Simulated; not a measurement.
## HgSe: distorted cells

Level of theory: DFT PBEsol, scalar-relativistic, plane waves, PAW.

Settings: cutoff 420 eV, Γ-centred mesh 12×12×12 on the computed 2-atom cell, Gaussian smearing of 0.10 eV; no spin polarisation.

Reference cell:

```
Hg Se
1.0
     0.00000    2.90461    2.90461
     2.90461    0.00000    2.90461
     2.90461    2.90461    0.00000
Hg Se
1 1
Direct
  0.00000 0.00000 0.00000
  0.50000 0.50000 0.50000
```

Each variant moves atoms of this cell by the vectors given, if any (Å), and then applies a symmetric strain (tensor components, Cartesian axes). The reference cell isn't relaxed at this level. Energies are per atom at zero smearing, counted from the lowest variant. Pressure is positive in compression.

1. strain (xx yy zz yz xz xy, %) 2.29 2.29 2.29 0.00 0.00 0.00
2. strain (xx yy zz yz xz xy, %) -2.03 -2.86 -2.64 0.50 -0.08 0.14; moves: Hg1 (0.092, -0.030, -0.026); Se2 (-0.092, 0.030, 0.026)
3. strain (xx yy zz yz xz xy, %) -1.99 -3.36 -3.62 0.02 0.12 -0.78
4. strain (xx yy zz yz xz xy, %) 1.50 1.50 1.50 0.00 0.00 0.00
5. strain (xx yy zz yz xz xy, %) 3.84 3.84 3.84 0.00 0.00 0.00
6. strain (xx yy zz yz xz xy, %) 2.56 2.56 2.56 0.00 0.00 0.00

```json
{"variant": "1", "ΔE (meV/atom)": "84.3", "P (GPa)": "-6.98", "largest force (eV/Å)": "0.00", "space group": "Fm-3m"}
{"variant": "2", "ΔE (meV/atom)": "19.0", "P (GPa)": "1.21", "largest force (eV/Å)": "0.46", "space group": "P1"}
{"variant": "3", "ΔE (meV/atom)": "0.0", "P (GPa)": "1.41", "largest force (eV/Å)": "0.00", "space group": "P-1"}
{"variant": "4", "ΔE (meV/atom)": "59.2", "P (GPa)": "-6.19", "largest force (eV/Å)": "0.00", "space group": "Fm-3m"}
{"variant": "5", "ΔE (meV/atom)": "142.1", "P (GPa)": "-8.18", "largest force (eV/Å)": "0.00", "space group": "Fm-3m"}
{"variant": "6", "ΔE (meV/atom)": "93.5", "P (GPa)": "-7.22", "largest force (eV/Å)": "0.00", "space group": "Fm-3m"}
```

Spin–orbit coupling is left out, which can shift energies with elements as heavy as these.

This rock-salt form isn't the usual stable structure of the compound.

Time and hardware: 6 timed runs behind this (PBEsol single point; inputs of 2 atoms) needed 8.7 s to 3 min of wall time each (median 11 s), on one thread (processor not recorded). Launch command: `dft run input.yaml --threads 1 --pin off --max-ram 1331MiB --backend cpu --events-out ev --progress --plain --runs-dir out`. The program was a development build.
